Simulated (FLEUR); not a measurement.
# AlP (F-43m) in FLEUR: further runs

One crystal, AlP, is run at these levels: PBE; tasks: single point.

Everything below comes from runs of FLEUR MaX-R8.1 (later development tree). Logs are shortened: lines on timing, memory, paths and dates and some standing lists are left out, and cuts for length are marked.

**What was measured.**

A printed reference work, data compilation reports, for a bulk crystal of AlP at 4.2 K: band gap 2.505 eV (indirect).

The runs below are set against these values where they give the same quantity.

## Step 1: The structure

It takes space group F-43m (No. 216, cubic). The conventional cell has a = 5.451 Å, b = 5.451 Å, c = 5.451 Å, α = 90.00°, β = 90.00°, γ = 90.00°. P (site symmetry -43m) is surrounded by 4 Al at 2.36 Å. Around Al (site symmetry -43m) lie 4 P at 2.36 Å.

## Step 2: Single point, PBE

inp.xml reads:

```xml
<?xml version="1.0" encoding="UTF-8" standalone="no"?>
<fleurInput fleurInputVersion="0.39">
   <comment>
      AlP                                                                                                 
   </comment>
   <calculationSetup>
      <cutoffs Kmax="4.9" Gmax="15.2" GmaxXC="15.2" numbands="0"/>
      <scfLoop itmax="60" minDistance="0.00001" maxIterBroyd="15" imix="Anderson" alpha="0.05" precondParam="0.0" spinf="2.0" sdNocoIR="T"/>
      <coreElectrons ctail="T" frcor="F" kcrel="0" coretail_lmax="0"/>
      <xcFunctional name="pbe" relativisticCorrections="F"/>
      <magnetism jspins="1"/>
      <soc l_soc="F" theta="0.0" phi="0.0" spav="F"/>
      <expertModes spex="0" secvar="F"/>
      <geometryOptimization l_f="T" forcealpha="1.0" forcemix="BFGS" epsdisp="0.0005" epsforce="0.0002"/>
      <ldaU l_linMix="F" mixParam="0.05" spinf="1.0"/>
   </calculationSetup>
   <cell>
      <bzIntegration valenceElectrons="22.0" mode="hist" fermiSmearingEnergy="0.00183747">
         <kPointListSelection listName="default-1"/>
         <!-- k-points included here -->
         <xi:include xmlns:xi="http://www.w3.org/2001/XInclude" href="kpts.xml"> </xi:include>
      </bzIntegration>
      <!-- symmetry operations included here -->
      <xi:include xmlns:xi="http://www.w3.org/2001/XInclude" href="sym.xml"> </xi:include>
      <bulkLattice scale="1.0">
         <bravaisMatrix>
            <row-1>    0.0000000000000000     5.1504485525972994     5.1504485525972994</row-1>
            <row-2>    5.1504485525972994     0.0000000000000000     5.1504485525972994</row-2>
            <row-3>    5.1504485525972994     5.1504485525972994     0.0000000000000000</row-3>
         </bravaisMatrix>
      </bulkLattice>
   </cell>
   <atomSpecies>
      <species name="Phosphorous (P)" element="P" atomicNumber="15">
         <mtSphere radius="2.0" gridPoints="685" logIncrement="0.017"/>
         <atomicCutoffs lmax="8" lnonsphr="6"/>
         <electronConfig flipSpins="F">
            <coreConfig>(1s1/2) (2s1/2)</coreConfig>
            <valenceConfig>(2p1/2) (2p3/2) (3s1/2) (3p1/2) (3p3/2)</valenceConfig>
            <stateOccupation state="(3p1/2)" spinUp="0.500000" spinDown="0.500000"/>
            <stateOccupation state="(3p3/2)" spinUp="1.000000" spinDown="1.000000"/>
         </electronConfig>
         <energyParameters s="3" p="3" d="3" f="4"/>
         <lo type="SCLO" l="1" n="2" eDeriv="0"/>
         <lo type="SCLO" l="0" n="3" eDeriv="2"/>
         <lo type="SCLO" l="2" n="3" eDeriv="2"/>
         <lo type="SCLO" l="3" n="4" eDeriv="2"/>
      </species>
      <species name="Aluminum (Al)" element="Al" atomicNumber="13">
         <mtSphere radius="2.0" gridPoints="685" logIncrement="0.017"/>
         <atomicCutoffs lmax="8" lnonsphr="6"/>
         <electronConfig flipSpins="F">
            <coreConfig>(1s1/2)</coreConfig>
            <valenceConfig>(2s1/2) (2p1/2) (2p3/2) (3s1/2) (3p1/2) (3p3/2)</valenceConfig>
            <stateOccupation state="(3p1/2)" spinUp="0.166667" spinDown="0.166667"/>
            <stateOccupation state="(3p3/2)" spinUp="0.333333" spinDown="0.333333"/>
         </electronConfig>
         <energyParameters s="3" p="3" d="3" f="4"/>
         <lo type="SCLO" l="0" n="2" eDeriv="0"/>
         <lo type="SCLO" l="1" n="2" eDeriv="0"/>
         <lo type="SCLO" l="2" n="3" eDeriv="2"/>
         <lo type="SCLO" l="3" n="4" eDeriv="2"/>
      </species>
   </atomSpecies>
   <atomGroups>
      <atomGroup species="Phosphorous (P)">
         <relPos label="                   1">-1.000/4.000 -1.000/4.000 -1.000/4.000</relPos>
         <force calculate="T" relaxXYZ="TTT"/>
      </atomGroup>
      <atomGroup species="Aluminum (Al)">
         <relPos label="                   2">.0000000000 .0000000000 .0000000000</relPos>
         <force calculate="T" relaxXYZ="TTT"/>
      </atomGroup>
   </atomGroups>
   <output dos="F" band="F" slice="F">
      <checks vchk="F" cdinf="F"/>
      <bandDOS minEnergy="-.5*Htr" maxEnergy="0.5*Htr" sigma="0.015" storeEVData="T"/>
      <vacuumDOS vacdos="F" integ="F" star="F" nstars="0" locx1="0.0" locy1="0.0" locx2="0.0" locy2="0.0" nstm="0" tworkf="0.0"/>
      <unfoldingBand unfoldBand="F" supercellX="1" supercellY="1" supercellZ="1"/>
      <plotting iplot="0" polar="F">
         <plot TwoD="T" vec1="  1.0  0.0  0.0" vec2="  0.0  1.0  0.0" vec3="  0.0  0.0  1.0" zero="  0.0  0.0  0.0" file="plot"/>
      </plotting>
      <chargeDensitySlicing numkpt="0" minEigenval="0.0" maxEigenval="0.0" nnne="0" pallst="F"/>
      <specialOutput eonly="F"/>
      <moessbauerParams electricFieldGradient="T" isomerShift="T" coreHyperfine="T" valenceHyperfine="T"/>
      <magneticCircularDichroism mcd="F" energyLo="-10.0" energyUp="0.0"/>
   </output>
  <!-- We include the file relax.xml here to enable relaxations (see documentation) -->
  <xi:include xmlns:xi="http://www.w3.org/2001/XInclude" href="relax.xml"> <xi:fallback/> </xi:include>
</fleurInput>
```

crystal.txt reads:

```
AlP
&input cartesian=F /
0.0000000000  2.7255000000  2.7255000000
2.7255000000  0.0000000000  2.7255000000
2.7255000000  2.7255000000  0.0000000000
1.8897261246
1.0 1.0 1.0

2
15 0.7500000000  0.7500000000  0.7500000000
13 0.0000000000  0.0000000000  0.0000000000

&kpt div1=8 div2=8 div3=8 gamma=T /
```

Potentials or basis: all-electron, FLAPW.

Launch:

```sh
> inpgen -f crystal.txt -profile fastHighL
> # inp.xml edited to the form shown
> fleur_MPI
```

Standard output:

```text
Welcome to FLEUR        (www.flapw.de)
      MaX-Release 8.1          (www.max-centre.eu)

 ========== k-point set info ==========
 Selected k-point list: default-1
 k-point list type: mesh
 8 x 8 x 8
 Number of k points: 29

 ------------Calculation Setup---------------------------
 Number of MPI-tasks      :            1
 Number of PE/node        :            1
 Number of OMP-threads    :            1
 Most efficient MPI parallelization for:
           1          29
 Additional eigenvalue parallelization possible
 Number of basis functions:          616
 Approximate size of matrices (H+S) per k-point:         0.011 GB
 --------------------------------------------------------
 Iteration:     1   Distance:       8.14746289 me/bohr^3
 Iteration:     2   Distance:       7.54270014 me/bohr^3
 Iteration:     3   Distance:       3.23696117 me/bohr^3
 Iteration:     4   Distance:       0.85979379 me/bohr^3
 Iteration:     5   Distance:       0.48989430 me/bohr^3
 Iteration:     6   Distance:       0.06825216 me/bohr^3
 Iteration:     7   Distance:       0.06494862 me/bohr^3
 Iteration:     8   Distance:       0.01393411 me/bohr^3
 Iteration:     9   Distance:       0.01656681 me/bohr^3
 Iteration:    10   Distance:       0.00125422 me/bohr^3
 Iteration:    11   Distance:       0.00048114 me/bohr^3
 Iteration:    12   Distance:       0.00019753 me/bohr^3
 Iteration:    13   Distance:       0.00002798 me/bohr^3
 Iteration:    14   Distance:       0.00001395 me/bohr^3
 Iteration:    15   Distance:       0.00000122 me/bohr^3

 ********************************************************************
 Run finished successfully
 Stop message:
   Structural relaxation: Done
 ********************************************************************
```

out.xml (last iteration):

```text
<iteration numberForCurrentRun="   16" overallNumber="   16">
         <energyParameters units="Htr">
            <atomicEP atomType="1" spin="1" branch="3s" branchLowest="-5.95" branchHighest="1.01" value="-0.2441247620"/>
            <atomicEP atomType="1" spin="1" branch="3p" branchLowest="-4.13" branchHighest="1.54" value="-0.0259203320"/>
            <atomicEP atomType="1" spin="1" branch="3d" branchLowest="-9.99" branchHighest="2.04" value="0.1830658180"/>
            <atomicEP atomType="1" spin="1" branch="4f" branchLowest="-9.99" branchHighest="4.58" value="0.3504524639"/>
            <loAtomicEP atomType="1" spin="1" branch="2p" branchLowest="-9.99" branchHighest="-4.13" value="-4.1295355936"/>
            <loAtomicEP atomType="1" spin="1" branch="3s" branchLowest="-5.95" branchHighest="1.01" value="-0.2441247620"/>
            <loAtomicEP atomType="1" spin="1" branch="3d" branchLowest="-9.99" branchHighest="2.04" value="0.1830651806"/>
            <loAtomicEP atomType="1" spin="1" branch="4f" branchLowest="-9.99" branchHighest="4.58" value="0.3504568939"/>
            <atomicEP atomType="2" spin="1" branch="3s" branchLowest="-3.57" branchHighest="1.89" value="-0.0842292451"/>
            <atomicEP atomType="2" spin="1" branch="3p" branchLowest="-2.15" branchHighest="2.31" value="0.0579421488"/>
            <atomicEP atomType="2" spin="1" branch="3d" branchLowest="-9.99" branchHighest="2.43" value="0.2266231889"/>
            <atomicEP atomType="2" spin="1" branch="4f" branchLowest="-9.99" branchHighest="4.85" value="0.3908227254"/>
            <loAtomicEP atomType="2" spin="1" branch="2s" branchLowest="-55.13" branchHighest="-3.57" value="-3.5833335913"/>
            <loAtomicEP atomType="2" spin="1" branch="2p" branchLowest="-9.99" branchHighest="-2.15" value="-2.1672344647"/>
            <loAtomicEP atomType="2" spin="1" branch="3d" branchLowest="-9.99" branchHighest="2.43" value="0.2266234454"/>
            <loAtomicEP atomType="2" spin="1" branch="4f" branchLowest="-9.99" branchHighest="4.85" value="0.3908269182"/>
         </energyParameters>
         <eigenvalues>
            <eigenvaluesAt spin="1" ikpt="1" k_x="0.00000000" k_y="0.00000000" k_z="0.00000000">
                      -4.1294243727       -4.1294243727       -4.1294243727       -3.5832996592       -2.1670749665
                      -2.1670749665       -2.1670749665       -0.2434661173        0.1803937705        0.1803937705
                       0.1803937705        0.3032977113        0.3482666315        0.3482666315        0.3482666315
                       0.5044675262        0.5044675262        0.5603357514
            </eigenvaluesAt>
            <eigenvaluesAt spin="1" ikpt="2" k_x="0.00000000" k_y="0.00000000" k_z="0.12500000">
                      -4.1294243574       -4.1294242998       -4.1294242998       -3.5832994852       -2.1670769551
                      -2.1670751134       -2.1670751134       -0.2370933194        0.1354064143        0.1749267052
                       0.1749267052        0.3179007796        0.3587156122        0.3587156122        0.3682994673
                       0.4866851427        0.4866851427        0.5834123264
            </eigenvaluesAt>
            <eigenvaluesAt spin="1" ikpt="3" k_x="0.00000000" k_y="0.00000000" k_z="0.25000000">
                      -4.1294242859       -4.1294242859       -4.1294242738       -3.5832991098       -2.1670816256
                      -2.1670758294       -2.1670758294       -0.2191524546        0.0634827957        0.1640729506
                       0.1640729506        0.3034616421        0.3698948610        0.3698948610        0.4364888275
                       0.4860707282        0.4860707282        0.5625760907
            </eigenvaluesAt>
            <eigenvaluesAt spin="1" ikpt="4" k_x="0.00000000" k_y="0.00000000" k_z="0.37500000">
                      -4.1294243884       -4.1294243884       -4.1294243361       -3.5832987557       -2.1670866066
                      -2.1670769150       -2.1670769150       -0.1950190848        0.0028463843        0.1553943036
                       0.1553943036        0.2895630900        0.3628159161        0.3628159161        0.4815607882
                       0.5372920583        0.5372920583        0.5730554178
            </eigenvaluesAt>
         </eigenvalues>
         <bandgap value="1.5718332606" units="eV"/>
         <sumValenceSingleParticleEnergies value="-44.8121098263" units="Htr"/>
         <FermiEnergy value="0.1803937705" units="Htr"/>
         <valenceDensity>
            <mtCharges spin="1">
               <mtCharge atomType="1" total="8.8563927" s="1.0759213" p="7.7470665" d="0.0313691" f="0.0015380"/>
               <mtCharge atomType="2" total="8.9085078" s="2.4172971" p="6.4128632" d="0.0712400" f="0.0059040"/>
            </mtCharges>
            <spinDependentCharge spin="1" total="22.0000000" interstitial="4.2350995" mtSpheres="17.7649005"/>
            <totalCharge value="22.0000000000"/>
         </valenceDensity>
         <coreStates atomType="     1" atomicNumber=" 15" spin="1" kinEnergy="    245.5538660320" eigValSum="   -164.1647063270" lostElectrons=" 0.000104">
            <state n="1" l="0" j="0.5" energy="-76.1327304570" weight="1.0000000000"/>
            <state n="2" l="0" j="0.5" energy="-5.9496227065" weight="1.0000000000"/>
         </coreStates>
         <coreStates atomType="     2" atomicNumber=" 13" spin="1" kinEnergy="    159.3066905838" eigValSum="   -110.2674355781" lostElectrons=" 0.000000">
            <state n="1" l="0" j="0.5" energy="-55.1337177890" weight="1.0000000000"/>
         </coreStates>
         <allElectronCharges>
            <spinDependentCharge spin="1" total="28.0000000" interstitial="4.2352037" mtSpheres="23.7647963"/>
            <totalCharge value="27.9999999970"/>
         </allElectronCharges>
         <moessbauerParams unitsHFF="kG" unitsIS="e/bohr^3" unitsEFG="Htr/bohr^2">
            <coreIsomerShift atomType="1" isTotal="2376.92981">
               <shell n="1" l="0" isomerShift="2214.00811"/>
               <shell n="2" l="0" isomerShift="162.92170"/>
            </coreIsomerShift>
            <coreIsomerShift atomType="2" isTotal="1403.14340">
               <shell n="1" l="0" isomerShift="1403.14340"/>
            </coreIsomerShift>
            <isomerShift atomType="1" nucleusRadius="0.0000742" averageDensity="2389.08203"/>
            <isomerShift atomType="2" nucleusRadius="0.0000708" averageDensity="1501.87288"/>
            <electricFieldGradient atomType="1" VXX="0.00000" VYY="0.00000" VZZ="0.00000" asymParam="0.00000">
            </electricFieldGradient>
            <electricFieldGradient atomType="2" VXX="0.00000" VYY="0.00000" VZZ="0.00000" asymParam="0.00000">
            </electricFieldGradient>
         </moessbauerParams>
         <totalEnergy                                    value="     -584.9670375573" units="Htr">
            <sumOfEigenvalues                            value="     -319.2442517313">
               <coreElectrons value="-274.4321419050"/>
               <valenceElectrons value="-44.8121098263"/>
            </sumOfEigenvalues>
            <densityCoulombPotentialIntegral value="-851.8419355751"/>
            <densityEffectivePotentialIntegral value="-905.9130993493"/>
            <chargeDenXCDenIntegral value="-41.8674250756"/>
            <FockExchangeEnergyValence value="0.0000000000"/>
            <FockExchangeEnergyCore value="0.0000000000"/>
            <atomTypeDependentContributions atomType="1">
               <electronNucleiInteractionDifferentMTs value="402.6677931049"/>
               <MadelungTerm value="-8.4591673019"/>
            </atomTypeDependentContributions>
            <atomTypeDependentContributions atomType="2">
               <electronNucleiInteractionDifferentMTs value="285.8880689545"/>
               <MadelungTerm value="-6.8324629508"/>
            </atomTypeDependentContributions>
            <tkbTimesEntropy value="0.0000000000"/>
            <freeEnergy value="-584.9670375573"/>
            <extrapolationTo0K value="-584.9670375573"/>
         </totalEnergy>
         <totalForcesOnRepresentativeAtoms units="Htr/bohr">
            <forceTotal atomType="1" x="-2.575224" y="-2.575224" z="-2.575224" F_x="0.00000000" F_y="0.00000000" F_z="0.00000000"/>
            <forceTotal atomType="2" x="0.000000" y="0.000000" z="0.000000" F_x="0.00000000" F_y="0.00000000" F_z="0.00000000"/>
         </totalForcesOnRepresentativeAtoms>
      </iteration>
```

Run time: 2.1 min. Hardware: 1 thread of Arm Neoverse V1, shared host; peak memory 0.07 GiB.

What came out:

```
Free energy                                           : -15917.7640 eV
Band gap on the k mesh                                : 1.57 eV, indirect (least direct gap 3.34 eV)
Valence electrons inside the program's atomic spheres : P 8.86; Al 8.91 (radii P 2.0, Al 2.0 bohr)
```

Levels at points of the mesh, in eV from the valence-band top:
```tsv
k point	band 8	band 9	band 10	band 11	band 12	band 13	band 14	band 15
(0.00, 0.00, 0.00)	-11.53	0.00	0.00	0.00	3.34	4.57	4.57	4.57
(0.00, 0.00, 0.50)	-9.84	-5.55	-0.77	-0.77	2.83	4.82	4.82	8.29
(0.00, 0.50, 0.50)	-9.17	-5.32	-2.11	-2.11	1.57	2.47	11.12	11.12
```

Core levels (eV from the Fermi level):
```
atom                       levels
 1 P  1s1/2 -2076.6, 2s1/2 -166.8
2 Al                1s1/2 -1505.2
```

(Part 1 of 2 ends here.)
